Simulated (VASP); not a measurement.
The system is Mg3Sb2.

```
Sb Mg
1.0
     4.58200    0.00000    0.00000
    -2.29100    3.96813    0.00000
     0.00000    0.00000    7.24400
Sb Mg
2 3
Cartesian
  2.2910 1.3227 5.5417
  0.0000 2.6454 1.7023
  0.0000 0.0000 0.0000
  2.2910 1.3227 2.6803
  0.0000 2.6454 4.5637
```

| Property | Result |
| --- | --- |
| Program | VASP 6.6.1 |
| Task | relaxation of cell and atoms |
| Functional | BLYP |
| Dispersion | D3 |
| Potentials or basis | VASP PAW PBE potentials, release 64 (Sb, Mg) |
| Cutoff | 600 eV |
| k mesh | 7 × 7 × 4 |
| Occupations | fermi-dirac, width 0.05 eV |
| Spin | no spin polarisation |

At the start: pressure 0.3 GPa; volume 26.34 Å³/atom.

Where does the relaxation end?

Over 7 steps the energy falls by 3.6 meV/atom and the volume is 26.43 Å³/atom (+0.3 %); space group P-3m1 (No. 164, to 0.05 Å).

The path:
| step | energy change (eV) | largest force (eV/Å) | pressure (GPa) | volume (Å³) |
| --- | --- | --- | --- | --- |
| 1 | 0.0000 | 0.2647 | 0.32 | 131.71 |
| 2 | -0.0154 | 0.1036 | -0.10 | 132.69 |
| 3 | -0.0169 | 0.0433 | -0.26 | 133.11 |
| 4 | -0.0178 | 0.0348 | -0.01 | 132.30 |
| 5 | -0.0178 | 0.0332 | 0.04 | 132.16 |
| 6 | -0.0180 | 0.0178 | 0.03 | 132.14 |
| 7 | -0.0181 | 0.0020 | 0.01 | 132.13 |

Final structure:
```
Sb Mg
1.0
     4.55825    0.00000    0.00000
    -2.27913    3.94756    0.00000
     0.00000    0.00000    7.34296
Sb Mg
2 3
Direct
  0.66667 0.33333 0.76874
  0.33333 0.66667 0.23126
  0.00000 0.00000 0.00000
  0.66667 0.33333 0.36810
  0.33333 0.66667 0.63190
```

Caveat: the PAW data sets were made with another functional, which shifts forces and pressure a little.

Cost: the BLYP+D3 cell relaxation behind this (5 atoms in its input) took 3.3 min on one MPI rank of Intel Xeon 6975P-C (Granite Rapids). Command: `mpirun -np 1 vasp_std > vasp.out`. The host was shared with other jobs.
